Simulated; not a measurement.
Runs of the program on MnSe. It takes space group Fm-3m (No. 225, cubic). Conventional cell: a = 5.469 Å, b = 5.469 Å, c = 5.469 Å, α = 90.00°, β = 90.00°, γ = 90.00°. Around Se (site symmetry m-3m) lie 6 Mn at 2.73 Å. Mn (site symmetry m-3m) has 6 Se at 2.73 Å as nearest neighbours. The cell is a database's computed one.

```tsv
task	level	U	cutoff (eV)	gap on the mesh (eV)	pressure (GPa)	moment (μB)
density of states	PBEsol+U	Mn d U = 2 eV	232	none	-1.5	4.99
density of states	PBEsol+U	Mn d U = 6 eV	232	0.20	(b)	5.00
density of states	PBEsol+U	Mn d U = 4 eV	232	0.12	0.3	5.00
density of states	PBEsol+U	Mn d U = 8 eV	232	0.23	(a)	5.00
density of states	PBEsol	-	232	none	-6.2	4.69
```

Alike in all rows: potentials or basis all-electron LAPW, scalar-relativistic; spin collinear, ferromagnetic start; cell as given; k mesh 8 × 8 × 8; smearing fermi-dirac 0.05 eV; basis error allowed 0.001 eV/atom.

Task: Fill in the values left out.

Result: (a) 3.3; (b) 1.9.

Caveats: a cell with one magnetic atom can't hold antiferromagnetic order, which such compounds often take; the magnetic state may not be the lowest (some runs); U is the effective U less J, on atomic orbitals that reach past the spheres (some runs); semilocal functionals often make such compounds metallic where correlation or magnetic order opens a gap, which also shifts bond lengths (some runs).

A k mesh can miss the band edges, and the runs leave out spin-orbit coupling on Se.

A gap of «none» marks a metal or a gap under the smearing width.

Time and hardware: 5 timed runs behind this (inputs of 2 atoms) needed 8.5 to 12 s of wall time each (median 10 s), on 2 threads of Arm Neoverse V2. Launch command: `dft run input.yaml --threads 2 --pin off --max-ram 6144MiB --backend cpu --events-out ev --progress --plain --runs-dir out`. The hosts were shared, so the times are rough. The program was a development build.
